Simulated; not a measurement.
**Fm-3m: 4 crystals compared**

All 4 crystals share space group Fm-3m (No. 225) and the same kinds of sites, 2 atoms in the primitive cell. They are database entries and needn't be the stable phases. The set is a selection: crystals with an unstable lattice, a very soft shear in a metal or doubtful stress slopes were left out. Cells are relaxed by PAW under the functional.

Quantity: elastic moduli (Hill averages, relaxed ions; θ_D from sound speeds over directions). Level: PBEsol, all-electron LAPW, scalar-relativistic.

```json
{"crystal": "CsH", "cell (conventional)": "a = 6.250 Å", "k mesh": "8×8×8", "smearing (eV)": "none", "B (GPa)": "10.1", "G (GPa)": "7.5", "C11 (GPa)": "26.4", "C44 (GPa)": "5.4", "ν": "0.202", "θ_D (K)": "149"}
{"crystal": "CsI", "cell (conventional)": "a = 7.638 Å", "k mesh": "6×6×6", "smearing (eV)": "none", "B (GPa)": "10.1", "G (GPa)": "4.5", "C11 (GPa)": "25.0", "C44 (GPa)": "2.2", "ν": "0.307", "θ_D (K)": "86.6"}
{"crystal": "KF", "cell (conventional)": "a = 5.308 Å", "k mesh": "8×8×8", "smearing (eV)": "none", "B (GPa)": "33.0", "G (GPa)": "18.1", "C11 (GPa)": "69.4", "C44 (GPa)": "13.7", "ν": "0.268", "θ_D (K)": "327"}
{"crystal": "KI", "cell (conventional)": "a = 7.005 Å", "k mesh": "6×6×6", "smearing (eV)": "none", "B (GPa)": "?", "G (GPa)": "?", "C11 (GPa)": "?", "C44 (GPa)": "?", "ν": "?", "θ_D (K)": "?"}
```

Problem. What did the calculation give for KI?

Solution. B = 12.2 GPa, G = 6.2 GPa, C11 = 29.8 GPa, C44 = 3.5 GPa, ν = 0.285, θ_D = 125 K.

Timing: 4 timed runs behind this (PBEsol elastic-constant; inputs of 2 atoms) needed 26 to 54 s of wall time each, on one thread of various AMD EPYC, Arm Neoverse and Intel Xeon processors. Launch command of the longest: `dft run input.yaml --threads 1 --pin off --max-ram 2560MiB --backend cpu --events-out ev --progress --plain --runs-dir out`. The hosts were shared, so the times are rough. The program was a development build.
